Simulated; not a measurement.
Geometry optimisation: input, command and trajectory.

```yaml
crystal:
  lattice:
    - [0.0, -7.7921502988, 5.5019999418]
    - [0.0, 7.7921502988, 5.5019999418]
    - [-7.7921502988, 0.0, -5.5019999418]
  atoms:
    - { symbol: Al, position: [0.4997867916, 0.2504350711, 0.2499065896] }
    - { symbol: Al, position: [0.2583674773, 0.5090350262, 0.2583914644] }
    - { symbol: Al, position: [0.7498814396, 0.0005185518, 0.2414003342] }
    - { symbol: Al, position: [-0.0002137769, 0.7504322317, 0.2499073032] }
    - { symbol: Al, position: [0.7497008271, 0.491844265, 0.7499191434] }
    - { symbol: Al, position: [1.0115748045, 0.2595405399, 0.7509711555] }
    - { symbol: Al, position: [0.4920851051, 0.743524845, 0.7491168594] }
    - { symbol: Al, position: [0.2411860864, 0.0003219044, 0.7499022685] }
    - { symbol: Ga, position: [0.4889821789, -0.0036575949, 0.4881098358] }
    - { symbol: Ga, position: [0.2497937411, 0.250176216, 0.499639693] }
    - { symbol: Ga, position: [0.7497677148, 0.7463216325, 0.4920043861] }
    - { symbol: Ga, position: [-0.0004971177, 0.5003925926, 0.4996241242] }
    - { symbol: Ga, position: [0.7495494394, 0.2558172415, 1.0071228844] }
    - { symbol: Ga, position: [1.0074549335, 1.0000530394, 1.0073717376] }
    - { symbol: Ga, position: [0.5000199365, 0.5004003497, 1.0001420574] }
    - { symbol: Ga, position: [0.249790507, 0.7506862617, 1.0001457866] }
    - { symbol: P, position: [0.2526422467, 0.0011343422, 0.0013948691] }
    - { symbol: P, position: [0.0069598919, 0.2600721873, 0.0080503739] }
    - { symbol: P, position: [0.4987548914, 0.749387185, 0.0012129544] }
    - { symbol: P, position: [0.7504780478, 0.5032799266, 0.0013962732] }
    - { symbol: P, position: [0.4990087985, 0.2517963268, 0.4984257509] }
    - { symbol: P, position: [0.7507818394, 0.0056632922, 0.4893714105] }
    - { symbol: P, position: [0.2474279587, 0.4980766951, 0.4985694082] }
    - { symbol: P, position: [0.0011495365, 0.7496235883, 0.4984123272] }
    - { symbol: P, position: [0.7490704703, 0.2511986482, 0.2520329203] }
    - { symbol: P, position: [0.4984072065, 0.4975753493, 0.2477437032] }
    - { symbol: P, position: [1.0005776206, 0.9997347948, 0.2520599448] }
    - { symbol: P, position: [0.2469223737, 0.7490676744, 0.2477313486] }
    - { symbol: P, position: [1.000813731, 0.5027669143, 0.7498994572] }
    - { symbol: P, position: [0.2521157974, 0.2514397092, 0.7498867235] }
    - { symbol: P, position: [0.751501615, 0.7427780797, 0.7546672884] }
    - { symbol: P, position: [0.4830834531, 0.9961578794, 0.7479022032] }
    - { symbol: Na, position: [0.7536864949, 0.0025666963, 0.7531350581] }
  host:
    lattice:
      - [3.8960751494, 0.0, 0.0]
      - [0.0, 3.8960751494, 0.0]
      - [0.0, 0.0, 5.5019999418]
    atoms:
      - { symbol: Al, position: [0.5, 0.5, 0.5] }
      - { symbol: Ga, position: [0.0, 0.0, 0.0] }
      - { symbol: P, position: [0.0, 0.5, 0.2511565517] }
      - { symbol: P, position: [0.5, 0.0, 0.7488434483] }
total_charge: 1
basis:
  ecutwfc: 420
  xc_grid: 2
kpoints:
  mp_grid: { grid: [2, 2, 2], shift: [0.5, 0.5, 0.5] }
hamiltonian:
  xc: pbe
scf:
  occupations: { method: gaussian, width: 0.01 }
output:
  forces: true
  stress: false
  eigenvalues: true
  charged_corrections:
    defect_position: [0.75, 0.0, 0.75]
    epsilon: [[11.5754, 0.0, 0.0], [0.0, 11.5754, 0.0], [0.0, 0.0, 11.6347]]
  write_density: true
  write_potential: true
  elf: true
  volumetric_format: npy
relax:
  adjacent_minimum: "off"
  f_tol: 0.025
  max_steps: 45
```

```bash
dft run input.yaml --threads 4 --pin off --max-ram 10240MiB --backend cpu --events-out ev --progress --plain --runs-dir out
```

The calculation used DFT PBE, scalar-relativistic, plane waves, PAW.

The cell holds a point defect: Na interstitial, charge +1.

Of 4 frames 3 are shown, positions in Å and forces in eV/Å; the SCF threshold varies from step to step.

```xyz
33
Lattice="0.0000 -7.7922 5.5020 0.0000 7.7922 5.5020 -7.7922 0.0000 -5.5020" Properties=species:S:1:pos:R:3:forces:R:3 pbc="T T T" step=1 free_energy_over_end_meV_per_atom=1.92
Al   -1.9473   -1.9430    2.7527   -0.0143    0.0080   -0.0046
Al   -2.0134    1.9532    2.8006    0.1303   -0.0137   -0.1296
Al   -1.8810   -5.8391    2.8005    0.0909    0.0056    0.0361
Al   -1.9473    5.8491    2.7527   -0.0088    0.0270   -0.0266
Al   -5.8435   -2.0093    2.7049   -0.0161    0.0495    0.0291
Al   -5.8517   -5.8600    2.8618    0.0394    0.3202   -0.0736
Al   -5.8372    1.9593    2.6767   -0.0937   -0.0310   -0.2492
Al   -5.8434   -1.8768   -2.7972    0.0171    0.1623   -0.1542
Ga   -3.8034   -3.8387   -0.0153   -0.3273    0.1586    0.1790
Ga   -3.8933    0.0030    0.0018    0.0333    0.0030    0.0259
Ga   -3.8338   -0.0269    5.5245    0.0102   -0.1297   -0.0536
Ga   -3.8931    3.9030    0.0015   -0.0152    0.0110    0.0048
Ga   -7.8477   -3.8472   -0.0097    0.0297    0.3323   -0.0344
Ga   -7.8496   -0.0577    5.5027   -0.1930   -0.0276    0.0596
Ga   -7.7933    0.0030    0.0015   -0.0225    0.0094    0.0365
Ga   -7.7933    3.9031    0.0018    0.0368   -0.0172    0.0188
P    -0.0109   -1.9598    1.3886   -0.0180    0.0273   -0.0174
P    -0.0627    1.9723    1.4249   -0.3885   -0.2013    0.4409
P    -0.0095    1.9530    6.8606    0.0962    0.0113    0.0364
P    -0.0109   -1.9262    6.8905    0.0141   -0.1117   -0.1123
P    -3.8838   -1.9263    1.3886    0.0074   -0.0550   -0.1012
P    -3.8133   -5.8061    1.4694   -0.2104   -0.1646   -0.1691
P    -3.8849    1.9531    1.3586   -0.0346   -0.0200    0.0218
P    -3.8837    5.8322    1.3885    0.0070    0.0959   -0.0644
P    -1.9639   -3.8795    4.1168    0.0014   -0.0121    0.0243
P    -1.9305   -0.0065    4.1168   -0.0513    0.0357    0.0563
P    -1.9641   -0.0066    9.6189   -0.0205   -0.0049    0.0438
P    -1.9304    3.9128    4.1169    0.2122   -0.0157   -0.1028
P    -5.8433   -3.8809    4.1468   -0.0205   -0.0766   -0.0017
P    -5.8432   -0.0053   -1.3553   -0.0159   -0.1348    0.0949
P    -5.8805   -0.0680    4.0693    0.3550   -0.0749   -0.1394
P    -5.8278    3.9980    4.0238   -0.0229   -0.4425    0.4858
Na   -5.8685   -5.8528    0.0172    0.3926    0.2763   -0.1597
33
Lattice="0.0000 -7.7922 5.5020 0.0000 7.7922 5.5020 -7.7922 0.0000 -5.5020" Properties=species:S:1:pos:R:3:forces:R:3 pbc="T T T" step=2 free_energy_over_end_meV_per_atom=0.19
Al   -1.9498   -1.9421    2.7525    0.0068   -0.0052    0.0026
Al   -2.0158    1.9556    2.7997    0.0580    0.0180   -0.0315
Al   -1.8810   -5.8390    2.7969    0.0100    0.0160    0.0299
Al   -1.9476    5.8509    2.7522    0.0010   -0.0141    0.0152
Al   -5.8417   -2.0053    2.7024   -0.0111    0.0459    0.0400
Al   -5.8448   -5.8380    2.8604    0.0064    0.0639   -0.0316
Al   -5.8437    1.9580    2.6512   -0.0166   -0.0364   -0.0187
Al   -5.8444   -1.8899   -2.7893   -0.0051    0.0810   -0.0378
Ga   -3.8221   -3.8333    0.0002   -0.1056    0.0519    0.0524
Ga   -3.8939    0.0058   -0.0009   -0.0189    0.0020   -0.0149
Ga   -3.8246   -0.0499    5.5131   -0.0311   -0.0289   -0.0517
Ga   -3.8945    3.9061    0.0026    0.0124   -0.0035   -0.0048
Ga   -7.8564   -3.8367    0.0054    0.0226    0.0871   -0.0195
Ga   -7.8466   -0.0565    5.4940   -0.0709   -0.0043    0.0395
Ga   -7.7942    0.0048    0.0022    0.0178   -0.0027   -0.0218
Ga   -7.7911    3.9095    0.0054   -0.0200    0.0125   -0.0041
P    -0.0114   -1.9521    1.3896    0.0128   -0.0304   -0.0160
P    -0.0724    1.9574    1.4467   -0.1164   -0.0521    0.1284
P    -0.0123    1.9564    6.8538    0.0438   -0.0040    0.0363
P    -0.0103   -1.9237    6.8896   -0.0051   -0.0352   -0.0374
P    -3.8844   -1.9206    1.3848    0.0065   -0.0608   -0.0316
P    -3.8168   -5.8328    1.4538   -0.0393   -0.0151    0.0179
P    -3.8844    1.9535    1.3541   -0.0215    0.0159    0.0103
P    -3.8856    5.8320    1.3908    0.0019    0.0180   -0.0243
P    -1.9644   -3.8799    4.1193   -0.0069    0.0032   -0.0118
P    -1.9271   -0.0038    4.1140   -0.0364   -0.0087    0.0542
P    -1.9660   -0.0050    9.6190    0.0260    0.0025    0.0084
P    -1.9301    3.9145    4.1225    0.0746   -0.0022   -0.0672
P    -5.8443   -3.8726    4.1508    0.0088   -0.0401   -0.0163
P    -5.8454   -0.0046   -1.3585    0.0129   -0.0560    0.0598
P    -5.8459   -0.0635    4.0554    0.0864   -0.0670   -0.0603
P    -5.8400    3.9697    4.0537   -0.0107   -0.0159    0.0798
Na   -5.8509   -5.8464    0.0153    0.1073    0.0649   -0.0730
33
Lattice="0.0000 -7.7922 5.5020 0.0000 7.7922 5.5020 -7.7922 0.0000 -5.5020" Properties=species:S:1:pos:R:3:forces:R:3 pbc="T T T" step=4 free_energy_over_end_meV_per_atom=0.00
Al   -1.9476   -1.9408    2.7527    0.0020   -0.0023    0.0020
Al   -2.0120    1.9540    2.8001   -0.0016   -0.0040    0.0006
Al   -1.8821   -5.8378    2.8002   -0.0003   -0.0026    0.0010
Al   -1.9480    5.8509    2.7532    0.0100   -0.0016   -0.0019
Al   -5.8435   -2.0056    2.7069    0.0017   -0.0132   -0.0064
Al   -5.8441   -5.8375    2.8557    0.0051   -0.0086    0.0047
Al   -5.8436    1.9541    2.6514    0.0008    0.0115   -0.0028
Al   -5.8434   -1.8766   -2.7964    0.0005   -0.0007    0.0018
Ga   -3.8319   -3.8283    0.0018   -0.0054    0.0019    0.0012
Ga   -3.8923    0.0060    0.0030    0.0003   -0.0072    0.0027
Ga   -3.8332   -0.0553    5.5039    0.0015   -0.0042    0.0106
Ga   -3.8924    3.9046    0.0015   -0.0019   -0.0012   -0.0018
Ga   -7.8534   -3.8286    0.0035   -0.0002    0.0090   -0.0058
Ga   -7.8522   -0.0555    5.5030   -0.0034   -0.0059    0.0048
Ga   -7.7925    0.0055    0.0013    0.0040   -0.0081    0.0079
Ga   -7.7935    3.9045    0.0027    0.0053   -0.0044   -0.0053
P    -0.0107   -1.9587    1.3861    0.0027    0.0068    0.0060
P    -0.0743    1.9532    1.4528    0.0011    0.0022    0.0018
P    -0.0101    1.9545    6.8590   -0.0016   -0.0001   -0.0029
P    -0.0105   -1.9241    6.8889   -0.0017    0.0021    0.0025
P    -3.8842   -1.9249    1.3865   -0.0016    0.0058    0.0022
P    -3.8202   -5.8382    1.4539   -0.0023    0.0034   -0.0052
P    -3.8846    1.9557    1.3574    0.0056   -0.0050   -0.0026
P    -3.8837    5.8331    1.3866   -0.0073    0.0048   -0.0031
P    -1.9633   -3.8783    4.1187   -0.0016    0.0009    0.0049
P    -1.9301   -0.0048    4.1206    0.0019    0.0028   -0.0146
P    -1.9636   -0.0050    9.6217   -0.0043    0.0047   -0.0021
P    -1.9294    3.9133    4.1185    0.0002    0.0033    0.0044
P    -5.8431   -3.8793    4.1499   -0.0026    0.0133    0.0011
P    -5.8417   -0.0049   -1.3519   -0.0073    0.0045   -0.0074
P    -5.8425   -0.0682    4.0532   -0.0009    0.0015    0.0021
P    -5.8434    3.9784    4.0535    0.0011   -0.0122    0.0021
Na   -5.8427   -5.8373    0.0027    0.0002    0.0028   -0.0022
```

Time: 30 s on 4 threads of Intel(R) Xeon(R) 6975P-C (Granite Rapids), with other jobs on the host, peak memory 2 GiB.